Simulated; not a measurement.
# Ti2Ag: the effect of target pressure

Ti2Ag:

```
Ag Ti
1.0
    -1.47266    1.47266    5.91196
     1.47266   -1.47266    5.91196
     1.47266    1.47266   -5.91196
Ag Ti
1 2
Cartesian
  0.0000 0.0000 0.0000
  0.0000 0.0000 7.9399
  0.0000 0.0000 3.8840
```

The cell comes from a database or a generator and needn't be the stable form of this composition.

Alike in all runs:

- Program: an electronic-structure code
- Task: relaxation of cell and atoms
- Functional: PBEsol
- Potentials or basis: built-in PAW
- Cutoff: 420 eV (not typed: the program's choice for these potentials)
- k mesh: 13 × 13 × 13
- Occupations: fermi-dirac, width 0.05 eV
- Spin: no spin polarisation

Each run relaxes the cell or the atoms first.

```csv
target pressure,relaxed volume (Å³/atom)
0 GPa,16.60
2 GPa,16.34
5 GPa,15.99
10 GPa,15.48
20 GPa,14.64
30 GPa,?
```

**Question.** What does the run with target pressure 30 GPa give?

**Answer.** Relaxed volume 13.97 Å³/atom.

Worked out: In Murnaghan's law V^(-B') rises as a straight line in P. The other rows fit best with B' = 3.7, V0 = 16.60 Å³/atom and B0 = 125 GPa, which gives 13.98 Å³/atom at 30 GPa, against the run's 13.97.

Caveats: the plane-wave basis is chosen anew once the cell has moved, so the energies of steps on either side of that aren't comparable; the PAW data sets come from PBE, with cores solved anew for the run's functional, which leaves a small shift of forces and pressure; the volume moved by over 15 % (some runs).

Cost: 6 timed runs behind this (PBEsol cell relaxation; inputs of 3 atoms) took 1.7 to 1.9 min of wall time each (median 1.8 min), on 2 threads of Intel Xeon at 2.5 GHz (Skylake/Cascade Lake). Launch command: `dft run input.yaml --threads 2 --pin off --max-ram 5632MiB --backend cpu --events-out ev --progress --plain --runs-dir out`. The hosts were shared with other jobs. The program was a development build.
